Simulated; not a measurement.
**YC2: band structure with PBEsol**

Crystal: YC2.

```
Y C
1.0
    -1.83855    1.83855    3.09410
     1.83855   -1.83855    3.09410
     1.83855    1.83855   -3.09410
Y C
1 2
Direct
  0.00000 0.00000 0.00000
  0.60490 0.60490 0.00000
  0.39510 0.39510 0.00000
```

```
Program                             : unnamed code
Task                                : band structure
Functional                          : PBEsol
Potentials or basis                 : built-in PAW
Cutoff                              : 420 eV (not typed: the program's choice for these potentials)
k mesh                              : 10 × 10 × 10
Occupations                         : fermi-dirac, width 0.05 eV
Spin                                : no spin polarisation
Path                                : [["G", "X", "Y", "S", "G", "Z", "S1", "N", "P", "Y1", "Z"], ["X", "P"]]
Points for each segment of the path : 14
```

```
Pressure               : -3.6 GPa
Largest force          : 0.152 eV/Å
Band gap on the k mesh : none (metal or under the smearing width)
```

Forces in eV/Å, atoms in the order of the input:
```
Y    0.000  0.000  0.000
C    0.000  0.000  0.152
C    0.000  0.000 -0.152
```

Stress tensor (GPa, compression positive):
```
-4.02  0.00  0.00
 0.00 -4.02  0.00
 0.00  0.00 -2.67
```

Levels at the corners of the path, in eV from the Fermi level:
```
point  band 8  band 9  band 10  band 11  band 12  band 13
    Γ   -3.24   -3.24    -0.50    -0.50     0.44     2.46
    X   -3.95   -3.78    -2.83     2.62     4.16     5.24
    Y   -4.91   -3.50    -0.78     2.95     3.48     4.62
    S   -4.64   -3.28     1.73     2.68     3.21     4.35
    Γ   -3.24   -3.24    -0.50    -0.50     0.44     2.46
    Z   -3.93   -2.72    -0.86     3.60     4.00     4.00
   S1   -4.64   -3.28     1.73     2.68     3.21     4.35
    N   -4.85   -3.14     2.00     2.99     3.29     3.64
    P   -4.79   -2.64    -0.22    -0.22     4.62     5.24
   Y1   -4.91   -3.50    -0.78     2.95     3.48     4.62
    Z   -3.93   -2.72    -0.86     3.60     4.00     4.00
    X   -3.95   -3.78    -2.83     2.62     4.16     5.24
    P   -4.79   -2.64    -0.22    -0.22     4.62     5.24
```

It took 2.6 s on 2 threads of Intel(R) Xeon(R) Platinum 8488C (Sapphire Rapids) (shared host), peak memory 0.42 GiB.

Caveat: the PAW data sets come from PBE, with cores solved anew for the run's functional, which leaves a small shift of forces and pressure.
